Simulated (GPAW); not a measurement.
Runs of GPAW 26.7.0 on BeCo. It takes space group Pm-3m (No. 221, cubic). The conventional cell has a = 2.606 Å, b = 2.606 Å, c = 2.606 Å, α = 90.00°, β = 90.00°, γ = 90.00°. Around Co (site symmetry m-3m) lie 8 Be at 2.26 Å. Be (site symmetry m-3m) is surrounded by 8 Co at 2.26 Å. 

```tsv
task	level	potentials or basis	spin	U	fixed moment (μB)	smearing	smearing order	gap on the mesh (eV)	pressure (GPa)	moment (μB)
electron localisation function	LDA+U	the program's PAW data sets (release 1.2.1) made for this functional, pw	collinear, ferromagnetic start	Co d U = 5 eV	-	methfessel-paxton 0.1 eV	1	none	(a)	1.51
single point	PBE+U	GPAW PAW data sets (gpaw-data 1.2.1), pw	collinear, zero start	Co d U = 5.3 eV	0.0	methfessel-paxton 0.2 eV	1	-	-1.5	0.00
single point	r2SCAN+D3(BJ)+U	GPAW PAW data sets (gpaw-data 1.2.1), pw	collinear, zero start	Co d U = 5.2 eV	-	fermi-dirac 0.1 eV	-	none	(b)	0.00
single point	PBE	GPAW PAW data sets (gpaw-data 1.2.1), pw	collinear, ferromagnetic start	-	-	gaussian 0.1 eV	-	none	-1.1	0.45
```

Alike in all rows: cell as given; k mesh 10 × 10 × 10; cutoff (eV) 800.

Problem. Fill in the values left out.

Solution. (a) -2.5; (b) -7.6.

Caveats: the U is typed as a test and isn't derived for this compound (some runs); this smearing can pin the Fermi level at a band edge (some runs); the total moment is fixed, so each spin has its own Fermi level (some runs); the PAW data sets were made with another functional, which shifts forces and pressure a little (some runs); pairwise dispersion overbinds metals, which lowers pressure and volume (some runs).

A gap of «none» marks a metal or a gap under the smearing width.

Cost: 4 timed runs behind this (inputs of 2 atoms) took 34 s to 2 min of wall time each, on one thread of Arm Neoverse V1. For example: PBE single point, 34 s; PBE+U single point, 41 s; r2SCAN+D3(BJ)+U single point, 2 min. Each time covers all that its run computed. The hosts were shared with other jobs.
